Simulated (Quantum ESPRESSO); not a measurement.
# HgS under changes of volume

One of the cells (21.736 Å³/atom); the others are scaled copies at fixed shape and fractional positions:

```xyz
2
Lattice="0.0000 2.7908 2.7908 2.7908 0.0000 2.7908 2.7908 2.7908 0.0000" Properties=species:S:1:pos:R:3 pbc="T T T"
Hg    0.0000    0.0000    0.0000
S     2.7908    2.7908    2.7908
```

Measurements of this composition are mostly on another form, of space group No. 152.

* Program: Quantum ESPRESSO 7.5
* Functional: PBEsol
* Potentials or basis: PseudoDojo 0.4.1 SR PBEsol standard
* Cutoff: 898 eV
* Density cutoff: 3592 eV
* k mesh: 8 × 8 × 8
* Occupations: fermi-dirac, width 0.05 eV
* Spin: no spin polarisation

```csv
volume (Å³/atom),energy over the lowest point (meV/atom),pressure (GPa)
20.431,0.00,-0.9
20.866,4.60,-2.5
21.301,13.18,-3.8
21.736,25.22,-5.0
22.170,40.31,-6.1
22.605,?,?
23.040,78.08,-7.8
```

Q: What does the run at 22.605 Å³/atom give?

A: Energy over the lowest point 58.04 meV/atom; pressure -7.0 GPa.

Worked out: A Birch-Murnaghan fit of order 3 (a polynomial in V^(-2/3)) to the other rows has its minimum at 20.21 Å³/atom, just outside them, with B0 = V·E''(V) = 83 GPa and B' = 5.2. It gives 58.04 meV/atom at 22.605 Å³/atom, against the run's 58.04, and -dE/dV = -7.0 GPa, against -7.0.

Energies are extrapolated to zero smearing.

Run times: 7 timed runs behind this (PBEsol single point; inputs of 2 atoms) needed 25 s of wall time each, on one thread of Arm Neoverse V1. Launch command: `OMP_NUM_THREADS=1 pw.x -in pw.in > pw.out`. The hosts were shared with other jobs, which can slow a run.
